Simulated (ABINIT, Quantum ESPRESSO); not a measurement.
Given: the input of a run of Quantum ESPRESSO 7.5 on Ga3Se. Atoms were shifted at random by some hundredths of an Å from the given cell, which wasn't relaxed again for these runs. The cell comes from a database or a generator and needn't be the stable form of this composition.

pw.in

```
&CONTROL
  calculation = 'scf'
  prefix = 'pwscf'
  outdir = './tmp'
  pseudo_dir = './pseudo'
  tprnfor = .true.
  tstress = .true.
  disk_io = 'nowf'
/
&SYSTEM
  ibrav = 0
  nat = 4
  ntyp = 2
  ecutwfc = 56
  ecutrho = 448
  nbnd = 42
  occupations = 'smearing'
  smearing = 'fd'
  degauss = 0.00367493
/
&ELECTRONS
  conv_thr = 8d-10
  electron_maxstep = 120
  mixing_beta = 0.5
/
ATOMIC_SPECIES
Se    78.9710 se_pbesol_v1.uspp.F.UPF
Ga    69.7230 ga_pbesol_v1.4.uspp.F.UPF
CELL_PARAMETERS angstrom
   4.4324650000    0.0000000000    0.0000000000
   0.0000000000    4.4324650000    0.0000000000
   0.0000000000    0.0000000000    4.4324650000
ATOMIC_POSITIONS crystal
Se     0.0009510000    0.0023570000    0.0027340000
Ga     0.5122880000    0.4914970000   -0.0003980000
Ga     0.5063790000    0.0011830000    0.4970060000
Ga     0.0050230000    0.4984880000    0.4909640000
K_POINTS automatic
6 6 6 0 0 0
```

Potentials or basis: GBRV 1.5 PBEsol.

Run with:

```console
$ OMP_NUM_THREADS=1 mpirun -n 2 pw.x -nk 2 -in pw.in > pw.out
```

Q: Set up the same calculation for ABINIT 10.8.3 (patched build). Potentials or basis there: PseudoDojo NC SR PBEsol v0.4.1 standard, cutoff 1170 eV.

A: As run (cutoffs and basis follow the program's own potentials, and thresholds, step limits or extra output files can differ):

File run.abi:

```
pp_dirpath "./"
pseudos "Se.upf, Ga.upf"

acell 8.376144907 8.376144907 8.376144907
rprim
     1.0000000000     0.0000000000     0.0000000000
     0.0000000000     1.0000000000     0.0000000000
     0.0000000000     0.0000000000     1.0000000000
ntypat 2
znucl 34 31
natom 4
typat 1 2 2 2
xred
     0.0009510000     0.0023570000     0.0027340000
     0.5122880000     0.4914970000    -0.0003980000
     0.5063790000     0.0011830000     0.4970060000
     0.0050230000     0.4984880000     0.4909640000
chkprim 0
chksymtnons 0
tolsym 1.0e-6

ecut 43.0

kptopt 1
ngkpt 6 6 6
nshiftk 1
shiftk 0.0 0.0 0.0

ixc -116133

nband 33
occopt 3
tsmear 0.05 eV

nstep 100
tolvrs 1.0e-10

iomode 3
prtwf 0
prtden 0
prteig 0
prtebands 0
enunit 2
```

Potentials or basis: PseudoDojo NC SR PBEsol v0.4.1 standard.

Run with:

```sh
$ abinit run.abi > log 2>&1
```

Both were run:

|  | Quantum ESPRESSO | ABINIT |
| --- | --- | --- |
| Pressure | -3.6 GPa | -3.6 GPa |
| Largest force | 0.071 eV/Å | 0.071 eV/Å |

The potentials hold 63 and 55 valence electrons a cell.

Pressure is positive in compression.

Wall times with 4 atoms in the input: PBEsol single point in Quantum ESPRESSO, 2.8 min on 2 MPI ranks of Arm Neoverse V2. The times give a sense of scale. The hosts were shared with other jobs, which can slow a run.
